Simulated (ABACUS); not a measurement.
CaCd:

```
Cd Ca
1.0
     3.80926    0.00000    0.00000
     0.00000    3.80926    0.00000
     0.00000    0.00000    3.80926
Cd Ca
1 1
Direct
  0.50000 0.50000 0.50000
  0.00000 0.00000 0.00000
```

The cell comes from a database or a generator and needn't be the stable form of this composition.

| Property | Result |
| --- | --- |
| Program | ABACUS 3.10.1 |
| Task | single point |
| Functional | PBE |
| Potentials or basis | PseudoDojo NC SR 0.4.1 PBE standard |
| Cutoff | 1401 eV |
| Density cutoff | 5606 eV |
| Basis | plane waves |
| k mesh | 7 × 7 × 7 |
| Occupations | fermi-dirac, width 0.05 eV |
| Spin | no spin polarisation |

On this cell: largest force zero by symmetry; band gap on the k mesh none (metal or under the smearing width).

The same run follows on a disturbed copy (atoms moved at random, drawn with an rms of 0.05 Å):

```
Cd Ca
1.0
     3.80926    0.00000    0.00000
     0.00000    3.80926    0.00000
     0.00000    0.00000    3.80926
Cd Ca
1 1
Cartesian
  1.8743 1.8947 1.8984
  -0.0280 0.0458 -0.0014
```

Task: What does the disturbed cell give?

Result: The energy (extrapolated to zero smearing) moves by +1.8 meV/atom; largest force 0.131 eV/Å; band gap on the k mesh none (metal or under the smearing width).

Forces on the atoms (eV/Å):
```
Cd   0.005  0.130  0.011
Ca  -0.005 -0.130 -0.011
```

Time and hardware: of two timed runs behind this (PBE single point; inputs of 2 atoms), the shorter took 14 s of wall time and the longer 92 s, on 4 MPI ranks of AMD EPYC 7R43 (Zen 3). Launch command: `OMP_NUM_THREADS=1 mpirun -np 4 abacus > log`. The hosts were shared, so the times are rough.
